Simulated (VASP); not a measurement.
Runs of VASP 6.6.1 on W. Symmetry: Im-3m, No. 229, cubic system. Conventional cell: a = 3.142 Å, b = 3.142 Å, c = 3.142 Å, α = 90.00°, β = 90.00°, γ = 90.00°. Around W (site symmetry m-3m) lie 8 W at 2.72 Å. 

```csv
task,cell,gap on the mesh (eV),pressure (GPa)
single point,a relaxed cell with its volume scaled by 1.09,none,-24.4
single point,a relaxed cell with its volume scaled by 0.91,none,39.2
single point,a relaxed cell with its volume scaled by 0.94,none,24.1
relaxation of cell and atoms,relaxed,none,0.0
single point,a relaxed cell with its volume scaled by 1.03,none,(a)
```

Alike in all rows: level LDA; potentials or basis VASP PAW LDA potentials, release 64 (W_sv); no spin polarisation; k mesh 10 × 10 × 10; cutoff (eV) 350; smearing gaussian 0.1 eV.

Problem. Fill in the values left out.

Solution. (a) -9.5.

Caveats: so large a pressure means that the cell lies far from this level's equilibrium, or that cutoff or potentials fall short (some runs); the pressure on the cell as given is tens of GPa (some runs).

A k mesh can miss the band edges, and the runs leave out spin-orbit coupling on W.

A gap of «none» marks a metal or a gap under the smearing width.

Wall times: LDA single point (4 runs), 1.6 to 2.5 s each; LDA cell relaxation, 4.2 s. They ran on one MPI rank of Intel Xeon 6975P-C (Granite Rapids). Launch command: `mpirun -np 1 vasp_std > vasp.out`. Each time covers all that its run computed. The hosts were shared with other jobs, which can slow a run.
